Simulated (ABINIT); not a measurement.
# InAs (F-43m) in ABINIT: notebook

The runs below take InAs through band structure, equation of state, with rPW86PBE, RPBE.

All numbers are computed with ABINIT 10.8.3 (patched build); they aren't measurements. Logs are shortened: lines on timing, memory, paths and dates and some standing lists are left out, and cuts for length are marked. The log counts tension as positive stress, the text compression.

**What was measured.**

From a printed reference work, data compilation, for a bulk crystal of InAs at 4.2 K: band gap 0.418 eV (direct).

The runs below are set against these values where they give the same quantity.

### 1 The crystal as given

Symmetry: F-43m, No. 216, cubic system. Conventional cell: a = 6.036 Å, b = 6.036 Å, c = 6.036 Å, α = 90.00°, β = 90.00°, γ = 90.00°. In (site symmetry -43m) is surrounded by 4 As at 2.61 Å. As (site symmetry -43m) has 4 In at 2.61 Å as nearest neighbours.

### 2 Band structure, rPW86PBE

run.abi reads:

```
ndtset 2

pp_dirpath "./"
pseudos "In.GGA_PBE-JTH.xml, As.GGA_PBE-JTH.xml"

acell 3*1.0
rprim
     0.0000000000     5.7031934441     5.7031934441
     5.7031934441     0.0000000000     5.7031934441
     5.7031934441     5.7031934441     0.0000000000
ntypat 2
znucl 49 33
natom 2
typat 1 2
xred
     0.0000000000     0.0000000000     0.0000000000
     0.7500000000     0.7500000000     0.7500000000

ecut 17.0
pawecutdg 34.0

ixc -144130

occopt 3
tsmear 0.05 eV

nstep 100

iomode 3
prtwf 0
prteig 0
prtebands 0
enunit 1
prtden1 1

kptopt1 1
ngkpt1 8 8 8
nshiftk1 1
shiftk1 0.0 0.0 0.0
nband1 18
tolvrs1 1.0e-9

iscf2 -2
getden2 1
nband2 22
nbdbuf2 2
tolwfr2 1.0e-12
kptopt2 -9
ndivsm2 6
prteig2 1
prtvol2 -3
kptbounds2
     0.0000000000     0.0000000000     0.0000000000
     0.5000000000     0.0000000000     0.5000000000
     0.5000000000     0.2500000000     0.7500000000
     0.3750000000     0.3750000000     0.7500000000
     0.0000000000     0.0000000000     0.0000000000
     0.5000000000     0.5000000000     0.5000000000
     0.6250000000     0.2500000000     0.6250000000
     0.5000000000     0.2500000000     0.7500000000
     0.5000000000     0.5000000000     0.5000000000
     0.3750000000     0.3750000000     0.7500000000
```

Potentials or basis: JTH PAW PBE v2.0.

Launch:

```console
> abinit run.abi > log 2>&1
```

run.abo:

```text
.Version 10.8.3 of ABINIT
 DATASET    1 : space group F-4 3 m (#216); Bravais cF (face-center cubic)
================================================================================
 Values of the parameters that define the memory need for DATASET  1.
     intxc =       0    ionmov =       0      iscf =      17    lmnmax =      18
     lnmax =       6     mgfft =      30  mpssoang =       3    mqgrid =    3001
     natom =       2  nloc_mem =       2    nspden =       1   nspinor =       1
    nsppol =       1      nsym =      24    n1xccc =       1    ntypat =       2
    occopt =       3   xclevel =       2
       mpw =        1254          nfft =       27000          nkpt =          29
 PAW method is used; the additional fine FFT grid is defined by:
   mgfftf=        45    nfftf =     91125
================================================================================
================================================================================

 DATASET    2 : space group F-4 3 m (#216); Bravais cF (face-center cubic)
================================================================================
 Values of the parameters that define the memory need for DATASET  2.
     intxc =       0    ionmov =       0      iscf =      -2    lmnmax =      18
     lnmax =       6     mgfft =      30  mpssoang =       3    mqgrid =    3001
     natom =       2  nloc_mem =       2    nspden =       1   nspinor =       1
    nsppol =       1      nsym =      24    n1xccc =       1    ntypat =       2
    occopt =       3   xclevel =       2
       mpw =        1266          nfft =       27000          nkpt =         103
 PAW method is used; the additional fine FFT grid is defined by:
   mgfftf=        45    nfftf =     91125
================================================================================
================================================================================

--------------------------------------------------------------------------------
------------- Echo of variables that govern the present computation ------------
--------------------------------------------------------------------------------
 -outvars: echo values of preprocessed input variables --------
            acell      1.0000000000E+00  1.0000000000E+00  1.0000000000E+00 Bohr
              amu      1.14820000E+02  7.49215900E+01
             ecut      1.70000000E+01 Hartree
           enunit           1
           getden1          0
           getden2          1
             iscf1         17
             iscf2         -2
              ixc     -144130
           jdtset        1    2
           kptopt1          1
           kptopt2         -9
         kptrlatt        8    0    0      0    8    0      0    0    8
          kptrlen1     6.45242681E+01
          kptrlen2     3.00000000E+01
            natom           2
            nband1         18
            nband2         22
           nbdbuf1          0
           nbdbuf2          2
           ndtset           2
           ndivsm1          0
           ndivsm2          6
            ngfft          30      30      30
          ngfftdg          45      45      45
             nkpt1         29
             nkpt2        103
            nstep         100
             nsym          24
           ntypat           2
           occopt           3
        pawecutdg      3.40000000E+01 Hartree
         pawxcdev           0
        prtebands           0
           prteig1          0
           prteig2          1
           prtvol1          0
           prtvol2         -3
            prtwf           0
            rprim      0.0000000000E+00  5.7031934441E+00  5.7031934441E+00
                       5.7031934441E+00  0.0000000000E+00  5.7031934441E+00
                       5.7031934441E+00  5.7031934441E+00  0.0000000000E+00
           shiftk1     0.00000000E+00  0.00000000E+00  0.00000000E+00
           shiftk2     5.00000000E-01  5.00000000E-01  5.00000000E-01
          spgroup         216
           tolvrs1     1.00000000E-09
           tolvrs2     0.00000000E+00
           tolwfr1     0.00000000E+00
           tolwfr2     1.00000000E-12
[... 243 lines left out ...]
 Non-SCF case, kpt    1 (  0.00000  0.00000  0.00000), residuals and eigenvalues=
  4.65E-13  8.92E-13  5.44E-13  5.57E-13  8.76E-13  4.28E-13  5.40E-13  3.98E-13
  4.78E-13  1.62E-13  3.02E-13  8.05E-13  2.37E-13  6.14E-13  8.64E-13  3.40E-13
  9.78E-13  4.97E-13  6.41E-13  5.84E-13  9.13E-13  4.82E-13
 -1.1246E+00 -1.1246E+00 -1.1246E+00 -1.1244E+00 -1.1244E+00 -3.7376E-01
 -3.7376E-01 -3.7376E-01 -3.6916E-01 -3.6916E-01 -2.8417E-01  1.4326E-01
  1.5576E-01  1.5576E-01  1.5576E-01  2.9877E-01  2.9877E-01  2.9877E-01
  4.3113E-01  5.1750E-01  5.1750E-01  5.4080E-01
 Non-SCF case, kpt    2 (  0.02941  0.00000  0.02941), residuals and eigenvalues=
  6.02E-13  3.90E-13  7.34E-13  2.58E-13  6.25E-13  5.87E-13  5.38E-13  3.71E-13
  4.03E-13  5.25E-13  2.13E-13  6.08E-13  9.44E-13  2.64E-13  6.34E-13  3.82E-13
[... 799 lines left out ...]
  8.28E-13  9.87E-13  2.17E-13  6.98E-13  7.15E-13  1.74E-13  9.32E-13  4.51E-13
  6.39E-13  3.13E-13  2.05E-13  2.20E-13  1.53E-08  2.50E-06
 -1.1247E+00 -1.1246E+00 -1.1246E+00 -1.1244E+00 -1.1244E+00 -3.7987E-01
 -3.7169E-01 -3.7121E-01 -3.6980E-01 -3.6877E-01 -2.1201E-01 -5.4749E-02
  3.3789E-02  8.6514E-02  2.3532E-01  3.2314E-01  4.1106E-01  4.1796E-01
  4.4160E-01  5.2014E-01  6.2519E-01  6.6112E-01
 Non-SCF case, kpt  103 (  0.37500  0.37500  0.75000), residuals and eigenvalues=
  8.76E-13  9.49E-13  4.66E-13  9.93E-13  9.55E-13  6.40E-13  8.32E-13  7.43E-13
  4.01E-13  8.31E-13  2.08E-13  3.42E-13  3.19E-13  4.07E-13  2.74E-13  1.88E-13
  8.73E-13  2.69E-13  9.16E-13  9.23E-13  3.61E-08  1.61E-05
 -1.1247E+00 -1.1246E+00 -1.1246E+00 -1.1244E+00 -1.1244E+00 -3.8002E-01
 -3.7157E-01 -3.7110E-01 -3.6991E-01 -3.6871E-01 -2.1079E-01 -5.6010E-02
  3.4819E-02  8.3487E-02  2.3271E-01  3.1214E-01  4.2311E-01  4.2793E-01
  4.4178E-01  5.2659E-01  6.2830E-01  6.7627E-01

--- !ResultsGS
iteration_state: {dtset: 2, }
comment   : Summary of ground state results
lattice_vectors:
- [  0.0000000,   5.7031934,   5.7031934, ]
- [  5.7031934,   0.0000000,   5.7031934, ]
- [  5.7031934,   5.7031934,   0.0000000, ]
lattice_lengths: [   8.06553,    8.06553,    8.06553, ]
lattice_angles: [ 60.000,  60.000,  60.000, ] # degrees, (23, 13, 12)
lattice_volume:   3.7100888E+02
convergence: {deltae:  0.000E+00, res2:  0.000E+00, residm:  9.992E-13, diffor:  0.000E+00, }
etotal    :  -1.71904464E+02
entropy   :   0.00000000E+00
fermie    :   1.57488459E-01
cartesian_stress_tensor: null
pressure_GPa: null
xred      :
- [  0.0000E+00,   0.0000E+00,   0.0000E+00, In]
- [  7.5000E-01,   7.5000E-01,   7.5000E-01, As]
cartesian_forces: null
force_length_stats: {min: null, max: null, mean: null, }
...

 Integrated electronic density in atomic spheres:
 ------------------------------------------------
 Atom  Sphere_radius  Integrated_density
    1        2.50645         11.24014035
    2        2.10392         12.71549339

================================================================================

 ----iterations are completed or convergence reached----

 Mean square residual over all n,k,spin=   56.558E-14; max=  99.919E-14
 reduced coordinates (array xred) for    2 atoms
       0.000000000000      0.000000000000      0.000000000000
       0.750000000000      0.750000000000      0.750000000000

 cartesian coordinates (angstrom) at end:
    1      0.00000000000000     0.00000000000000     0.00000000000000
    2      4.52699999691250     4.52699999691250     4.52699999691250
 length scales=  1.000000000000  1.000000000000  1.000000000000 bohr
              =  0.529177210544  0.529177210544  0.529177210544 angstroms
 Eigenvalues (   eV  ) for nkpt= 103  k points:
 kpt#   1, nband= 22, wtk=  1.00000, kpt=  0.0000  0.0000  0.0000 (reduced coord)
 -30.60315  -30.60315  -30.60315  -30.59755  -30.59755  -10.17051  -10.17051  -10.17051
 -10.04538  -10.04538   -7.73264    3.89844    4.23833    4.23833    4.23833    8.12983
   8.12983    8.12983   11.73169   14.08179   14.08179   14.71583
 kpt#   2, nband= 22, wtk=  1.00000, kpt=  0.0294  0.0000  0.0294 (reduced coord)
 -30.60315  -30.60314  -30.60314  -30.59755  -30.59755  -10.17263  -10.16983  -10.16983
 -10.04562  -10.04519   -7.72038    3.59562    4.20217    4.20217    4.54143    8.07897
   8.17872    8.17872   11.80988   13.73297   14.09127   14.74348
 kpt#   3, nband= 22, wtk=  1.00000, kpt=  0.0588  0.0000  0.0588 (reduced coord)
 -30.60316  -30.60313  -30.60313  -30.59755  -30.59754  -10.17882  -10.16782  -10.16782
 -10.04638  -10.04463   -7.68379    3.17238    4.09947    4.09947    4.96417    7.93922
   8.31957    8.31957   12.02808   13.18598   14.11968   14.82638
 kpt#   4, nband= 22, wtk=  1.00000, kpt=  0.0882  0.0000  0.0882 (reduced coord)
 -30.60319  -30.60311  -30.60311  -30.59756  -30.59752  -10.18872  -10.16478  -10.16478
 -10.04792  -10.04374   -7.62347    2.74322    3.94458    3.94458    5.38782    7.73923
   8.53797    8.53797   12.30739   12.69476   14.16695   14.96448
 kpt#   5, nband= 22, wtk=  1.00000, kpt=  0.1176  0.0000  0.1176 (reduced coord)
[... 381 lines left out ...]
 -10.05585  -10.03656   -5.89896   -1.43591    1.12220    2.57171    6.55336    8.98532
  10.65437   10.68707   12.44806   14.12168   15.89618   17.33300
 kpt# 101, nband= 22, wtk=  1.00000, kpt=  0.4000  0.4000  0.7000 (reduced coord)
 -30.60328  -30.60285  -30.60270  -30.59753  -30.59725  -10.33164  -10.11804  -10.10531
 -10.05940  -10.03565   -5.82672   -1.45457    0.97510    2.45542    6.48311    8.99298
  10.81958   11.03194   12.20805   14.09314   16.55002   17.61507
 kpt# 102, nband= 22, wtk=  1.00000, kpt=  0.3875  0.3875  0.7250 (reduced coord)
 -30.60333  -30.60281  -30.60268  -30.59755  -30.59722  -10.33682  -10.11421  -10.10115
 -10.06279  -10.03464   -5.76913   -1.48980    0.91946    2.35415    6.40330    8.79309
  11.18551   11.37324   12.01652   14.15366   17.01228   17.98989
 kpt# 103, nband= 22, wtk=  1.00000, kpt=  0.3750  0.3750  0.7500 (reduced coord)
 -30.60338  -30.60277  -30.60266  -30.59757  -30.59720  -10.34099  -10.11089  -10.09822
 -10.06574  -10.03307   -5.73591   -1.52411    0.94747    2.27180    6.33245    8.49375
  11.51340   11.64447   12.02142   14.32935   17.09701   18.40233

== END DATASET(S) ==============================================================
================================================================================

 -outvars: echo values of variables after computation  --------
            acell      1.0000000000E+00  1.0000000000E+00  1.0000000000E+00 Bohr
           etotal1    -1.7190446402E+02
            fcart1    -1.1803234668E-29  3.5409704005E-29 -1.1803234668E-29
                       1.1803234668E-29 -3.5409704005E-29  1.1803234668E-29
            rprim      0.0000000000E+00  5.7031934441E+00  5.7031934441E+00
                       5.7031934441E+00  0.0000000000E+00  5.7031934441E+00
                       5.7031934441E+00  5.7031934441E+00  0.0000000000E+00
           strten1    -2.1155497123E-04 -2.1155497123E-04 -2.1155497123E-04
                       0.0000000000E+00  0.0000000000E+00  0.0000000000E+00
           xangst      0.0000000000E+00  0.0000000000E+00  0.0000000000E+00
                       4.5269999969E+00  4.5269999969E+00  4.5269999969E+00
             xred      0.0000000000E+00  0.0000000000E+00  0.0000000000E+00
                       7.5000000000E-01  7.5000000000E-01  7.5000000000E-01
 Calculation completed.
```

Run time: 87 s. Hardware: 1 thread of Arm Neoverse V1, shared host; peak memory 0.14 GiB.

Results:

| Property | Result |
| --- | --- |
| Free energy | -4677.7588 eV |
| Band gap on the k mesh | none (metal or under the smearing width) |
| Valence electrons inside the program's atomic spheres | In 11.24; As 12.72 |

Levels at the corners of the path, in eV from the Fermi level:
| point | band 11 | band 12 | band 13 | band 14 | band 15 | band 16 | band 17 | band 18 |
| --- | --- | --- | --- | --- | --- | --- | --- | --- |
| Γ | -12.02 | -0.39 | -0.05 | -0.05 | -0.05 | 3.84 | 3.84 | 3.84 |
| X | -10.01 | -5.94 | -2.39 | -2.39 | 1.48 | 2.00 | 9.10 | 9.17 |
| W | -9.95 | -5.80 | -3.01 | -2.94 | 4.13 | 4.26 | 4.91 | 6.06 |
| K | -10.02 | -5.81 | -3.34 | -2.01 | 2.05 | 4.21 | 7.23 | 7.36 |
| Γ | -12.02 | -0.39 | -0.05 | -0.05 | -0.05 | 3.84 | 3.84 | 3.84 |
| L | -10.54 | -5.86 | -1.05 | -1.05 | 0.84 | 4.64 | 4.64 | 6.79 |
| U | -10.02 | -5.81 | -3.34 | -2.01 | 2.05 | 4.21 | 7.23 | 7.36 |
| W | -9.95 | -5.80 | -3.01 | -2.94 | 4.13 | 4.26 | 4.91 | 6.06 |
| L | -10.54 | -5.86 | -1.05 | -1.05 | 0.84 | 4.64 | 4.64 | 6.79 |
| K | -10.02 | -5.81 | -3.34 | -2.01 | 2.05 | 4.21 | 7.23 | 7.36 |

Caveat: the cutoff is too short for stress, so the log's stress isn't used; the PAW data sets were made with another functional, which shifts forces and pressure a little; spin-orbit coupling is left out, which moves the levels of the heavy elements; this crystal is a semiconductor, whose small gap the functional closes, so the metal is an error of the method.

### 3 Equation of state, RPBE

run.abi reads:

```
# Datasets: one volume each
ndtset 7
getwfk -1
scalecart1 3*0.9795861087
scalecart2 3*0.9864848297
scalecart3 3*0.9932883884
scalecart4 3*1.0000000000
scalecart5 3*1.0066227096
scalecart6 3*1.0131594038
scalecart7 3*1.0196128224

# Pseudopotentials
pp_dirpath "./"
pseudos "In.GGA_PBE-JTH_sp.xml, As.GGA_PBE-JTH_sp.xml"

# Structure
acell 3*1.0
rprim
     0.0000000000     5.7031934441     5.7031934441
     5.7031934441     0.0000000000     5.7031934441
     5.7031934441     5.7031934441     0.0000000000
ntypat 2
znucl 49 33
natom 2
typat 1 2
xred
     0.0000000000     0.0000000000     0.0000000000
     0.7500000000     0.7500000000     0.7500000000

# Plane-wave basis
ecut 408.170794 eV
pawecutdg 30.0
pawovlp 30

# k points
kptopt 1
ngkpt 8 8 8
nshiftk 1
shiftk 0.0 0.0 0.0

# Exchange and correlation
ixc 15

# Bands and occupations
nband 8
occopt 3
tsmear 0.05 eV

# SCF cycle
nstep 100
tolvrs 1.0e-9

# Output
iomode 3
prtwf 1
prtden 0
prteig 0
prtebands 0
enunit 1
```

Potentials or basis: JTH PAW PBE v2.0 sp.

Launch:

```console
> abinit run.abi > log 2>&1
```

Run time: 56 s. Hardware: 1 thread of Arm Neoverse V1, shared host; peak memory 0.14 GiB.

Results (log left out):

| Item | Value |
| --- | --- |
| Equilibrium volume | 31.02 Å³/atom (rough: see the caveat) |
| Bulk modulus | 45 GPa (rough) |

Energy against volume, from the lowest point:
```tsv
volume (Å³/atom)	energy (meV/atom)
25.840	154.54
26.389	114.62
26.939	80.83
27.489	53.29
28.039	30.96
28.588	13.25
29.138	0.00
```

Caveat: the cutoff is too short for stress, so the log's stress isn't used; pressures at fixed basis lie under the slope of the energies; the minimum lies near or beyond the end of the volumes run; the PAW data sets were made with another functional, which shifts forces and pressure a little; this set keeps more shells in the core, which shifts pressures and gaps; the atomic spheres overlap.

### 4 Against experiment

Step 2. Measured gap of InAs: 0.418 eV (direct; 4.2 K; a printed reference work, data compilation). This calculation gives 0.00 eV (-0.42 eV). Spin-orbit coupling on As, In is left out. The value is that of rPW86PBE on a finite k mesh, which can miss the band edges, without temperature or zero-point motion.
